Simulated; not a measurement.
Crystal: BN.

```
CELL_PARAMETERS angstrom
0.00000 1.81300 1.81300
1.81300 0.00000 1.81300
1.81300 1.81300 0.00000
ATOMIC_POSITIONS crystal
N 0.25000 0.25000 0.25000
B 0.00000 0.00000 0.00000
```

The cell is a database's computed one.

Base run:

```yaml
Program: an electronic-structure code
Functional: r2SCAN
Potentials_or_basis: all-electron LAPW, scalar-relativistic
Cutoff: 446 eV (chosen from the basis error)
Basis_error_allowed: 0.001 eV/atom
k_mesh: 13 × 13 × 13
Occupations: fermi-dirac, width 0.05 eV
Spin: no spin polarisation
```

Its results: band gap on the k mesh 5.05 eV, indirect (least direct gap 9.50 eV); pressure -5.1 GPa.

The run is repeated on the same cell with these changes: functional from r2SCAN to LDA. What comes out?

Band gap on the k mesh 4.42 eV, indirect (least direct gap 8.65 eV); pressure -14.1 GPa.

r2SCAN gives the wider gap, since meta-GGAs in the generalised Kohn-Sham scheme recover part of the derivative discontinuity.

A k mesh can miss the band edges.

Wall time of the runs with 2 atoms in the input: LDA band structure, 8 s; r2SCAN band structure, 8.8 s. They ran on one thread of Arm Neoverse V2. The times give a sense of scale, and aren't a controlled comparison. The hosts were shared, and the program was a development build.
